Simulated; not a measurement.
ZrSeS (P3m1) at 2 levels of theory

One geometry, relaxed with PBE; plane waves with PAW potentials, scalar-relativistic. No spin polarisation. Gaps are the least over mesh and band path; pressure is positive in compression.

```cif
data_structure
_symmetry_space_group_name_H-M 'P3m1'
_symmetry_Int_Tables_number 156
_cell_length_a 3.7410
_cell_length_b 3.7410
_cell_length_c 6.8065
_cell_angle_alpha 90.000
_cell_angle_beta 90.000
_cell_angle_gamma 120.000
_cell_volume 82.50
loop_
_atom_site_label
_atom_site_type_symbol
_atom_site_symmetry_multiplicity
_atom_site_Wyckoff_symbol
_atom_site_fract_x
_atom_site_fract_y
_atom_site_fract_z
_atom_site_occupancy
Zr1 Zr 1 c 0.66667 0.33333 0.01231 1
Se1 Se 1 b 0.33333 0.66667 0.77144 1
S1 S 1 a 0.00000 0.00000 0.21625 1
```

```tsv
level	cutoff (eV)	k mesh	gap (eV)	pressure (GPa)
PBE	420	12×12×4	0.66	0.0
```

Problem. What comes out on the same cell with LDA?

Solution.
| level | cutoff (eV) | k mesh | gap (eV) | pressure (GPa) |
| --- | --- | --- | --- | --- |
| LDA | 420 | 12×12×4 | 0.56 | -4.3 |

The cell holds layers, chains or molecules and no dispersion correction was added, so their binding is poorly described.

It was relaxed from a Materials Project cell.

Wall times with 3 atoms in the input, where recorded: PBE cell relaxation, 29 s; PBE single point, 1.7 min; LDA single point, 1.9 min. They ran on one thread of Intel Xeon Platinum 8259CL (Skylake/Cascade Lake). Each time covers all that its run computed. The hosts were shared, and the program was a development build.
